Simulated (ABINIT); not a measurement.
Runs of ABINIT 10.8.3 (patched build) on TlCl. The structure is cubic, space group Pm-3m (No. 221). Conventional cell: a = 3.834 Å, b = 3.834 Å, c = 3.834 Å, α = 90.00°, β = 90.00°, γ = 90.00°. Tl (site symmetry m-3m) is surrounded by 8 Cl at 3.32 Å. Cl (site symmetry m-3m) has 8 Tl at 3.32 Å as nearest neighbours. 

```csv
task,level,potentials or basis,k mesh,cutoff (eV),fine-grid cutoff,mesh quality,gap on the mesh (eV),pressure (GPa)
band structure,PBE,PseudoDojo NC SR PBE v0.4.1 standard,7 × 7 × 7,844,-,not flagged,-,(b)
single point,PBEsol,JTH PAW PBE v2.0,9 × 9 × 9,680,1278.94 eV,not flagged,2.24,-1.7
band structure,PBE,JTH PAW PBE v2.0 sp,7 × 7 × 7,680,1278.94 eV,not flagged,-,1.1
single point,PBE,JTH PAW PBE v2.0,9 × 9 × 9,680,1278.94 eV,not flagged,2.37,(a)
band structure,WC,JTH PAW PBE v2.0,7 × 7 × 7,680,1278.94 eV,not flagged,-,-1.8
band structure,BLYP,JTH PAW PBE v2.0,7 × 7 × 7,680,1278.94 eV,not flagged,-,3.4
single point,PBE,JTH PAW PBE v2.0,3 × 3 × 3,680,1278.94 eV,coarse,3.97,(c)
```

Alike in all rows: no spin polarisation; cell as given; smearing fermi-dirac 0.05 eV.

Q: Estimate the missing entries.

A: (a) 0.9; (b) 1.2; (c) 0.8.

Caveats: some runs use coarse meshes; spin-orbit coupling is left out, which moves the levels of the heavy elements (some runs); the PAW data sets were made with another functional, which shifts forces and pressure a little (some runs); spin-orbit coupling is left out, which as a rule narrows the gap of such compounds by several tenths of an eV (some runs); an odd mesh through Γ misses points on the zone boundary, where band edges often lie (some runs); this set keeps more shells in the core, which shifts pressures and gaps (some runs).

A k mesh can miss the band edges, and the runs leave out spin-orbit coupling on Tl.

The runs don't all hold the same shells in valence.

Wall-clock times with 2 atoms in the input: PBE single point (2 runs), 9.7 to 45 s each; PBE band structure (2 runs), 36 to 75 s each; PBEsol single point, 55 s; WC band structure, 79 s; BLYP band structure, 97 s. They ran on one thread of Arm Neoverse V1. Launch command: `abinit run.abi > log 2>&1`. This isn't a like-for-like benchmark. The hosts were shared with other jobs, which can slow a run.
